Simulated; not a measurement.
Crystal: In.

```xyz
1
Lattice="-1.6255 1.6255 2.4737 1.6255 -1.6255 2.4737 1.6255 1.6255 -2.4737" Properties=species:S:1:pos:R:3 pbc="T T T"
In    0.0000    0.0000    0.0000
```

| Quantity | Value |
| --- | --- |
| Program | unnamed code |
| Task | relaxation of cell and atoms |
| Functional | BLYP |
| Potentials or basis | built-in PAW |
| Cutoff | 420 eV (not typed: the program's choice for these potentials) |
| k mesh | 11 × 11 × 11 |
| Occupations | fermi-dirac, width 0.05 eV |
| Spin | no spin polarisation |

At the start: volume 26.14 Å³/atom.

Task: How do energy, volume and symmetry change on relaxing?

Result: It ends after 10 steps and the volume is 31.17 Å³/atom (+19.2 %); space group I4/mmm (No. 139, to 0.05 Å).

The path:
| step | energy change (eV) | largest force (eV/Å) | volume (Å³) |
| --- | --- | --- | --- |
| 1 | 0.0000 | 0.0000 | 26.14 |
| 2 | -0.0759 | 0.0000 | 29.82 |
| 3 | -0.0809 | 0.0000 | 30.78 |
| 4 | -0.0820 | 0.0000 | 31.24 |
| 5 | -0.0824 | 0.0000 | 31.33 |
| 6 | -0.0826 | 0.0000 | 31.15 |
| 7 | -0.0826 | 0.0000 | 31.16 |
| 8 | -0.0832 | 0.0000 | 31.16 |
| 9 | -0.0832 | 0.0000 | 31.17 |
| 10 | -0.0832 | 0.0000 | 31.17 |

Final structure:
```xyz
1
Lattice="-1.6927 1.6927 2.7198 1.6927 -1.6927 2.7198 1.6927 1.6927 -2.7198" Properties=species:S:1:pos:R:3 pbc="T T T"
In    0.0000    0.0000    0.0000
```

Caveat: the volume moved by over 15 %; the plane-wave basis is chosen anew once the cell has moved, so the energies of steps on either side of that aren't comparable; the volume moved by +19 % from the deposited cell, more than functionals usually miss; the PAW data sets come from PBE, with cores solved anew for the run's functional, which leaves a small shift of forces and pressure.

The BLYP cell relaxation behind this needed 15 s of wall time on 2 threads of Arm Neoverse V1, with a peak memory of 0.34 GiB. The command was `dft run input.yaml --threads 2 --pin off --max-ram 5632MiB --backend cpu --events-out ev --progress --plain --runs-dir out`. The host was shared, and the program was a development build.
